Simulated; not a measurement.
Set up this calculation, as the native input.

```
Task                  : relaxation of cell and atoms
Functional            : PBEsol
Potentials or basis   : built-in PAW
Cutoff                : 420 eV (not typed: the program's choice for these potentials)
k mesh                : 10 × 10 × 6
Occupations           : fermi-dirac, width 0.05 eV
Spin                  : no spin polarisation
Target pressure       : 5 GPa
Target pressure (GPa) : 5
```

Crystal: Nb2N.

```xyz
3
Lattice="3.1574 0.0000 0.0000 -1.5787 2.7344 0.0000 0.0000 0.0000 4.8567" Properties=species:S:1:pos:R:3 pbc="T T T"
Nb    0.0000    1.8229    3.6308
Nb    1.5787    0.9115    1.2259
N     0.0000    0.0000    2.4283
```

The cell comes from a database or a generator and needn't be the stable form of this composition.

One way to write it, as run:

input.yaml

```yaml
crystal:
  lattice:
    - [3.1574200603, 0.0, 0.0]
    - [-1.5787100301, 2.7344059826, 0.0]
    - [0.0, 0.0, 4.856693]
  atoms:
    - { symbol: Nb, position: [0.3333333333, 0.6666666667, 0.74758] }
    - { symbol: Nb, position: [0.6666666667, 0.3333333333, 0.25242] }
    - { symbol: "N", position: [0.0, 0.0, 0.5] }
hamiltonian:
  xc: pbesol
  pseudopotentials: { kind: paw }
kpoints:
  mp_grid: { grid: [10, 10, 6] }
scf:
  occupations: { method: fermi_dirac, width: 0.05 }
output:
  forces: true
  stress: true
  eigenvalues: true
relax:
  f_tol: 0.01
  max_steps: 40
  cell: { stress_tol: 0.05, p_target: 5.0 }
```

Potentials or basis: built-in PAW.

Run with:

```console
$ dft run input.yaml --threads 2 --pin off --max-ram 5632MiB --backend cpu --events-out ev --progress --plain --runs-dir out
```

Results of the run:

* Relaxed volume: 13.19 Å³/atom
* Relaxed cell: a = 3.095 Å, b = 3.095 Å, c = 4.770 Å, α = 90.00°, β = 90.00°, γ = 120.00°
* Space group after relaxing (to 0.05 Å): P-3m1 (No. 164)
* Energy change on relaxing (the enthalpy is what falls): -15.3 meV/atom
* Ionic steps: 8
* Pressure after relaxing: 5.0 GPa
* Band gap on the k mesh: none (metal or under the smearing width)

Caveat: the plane-wave basis is chosen anew once the cell has moved, so the energies of steps on either side of that aren't comparable; the PAW data sets come from PBE, with cores solved anew for the run's functional, which leaves a small shift of forces and pressure.

It took 14 s on 2 threads of Arm Neoverse V2, on a shared host, peak memory 0.36 GiB.
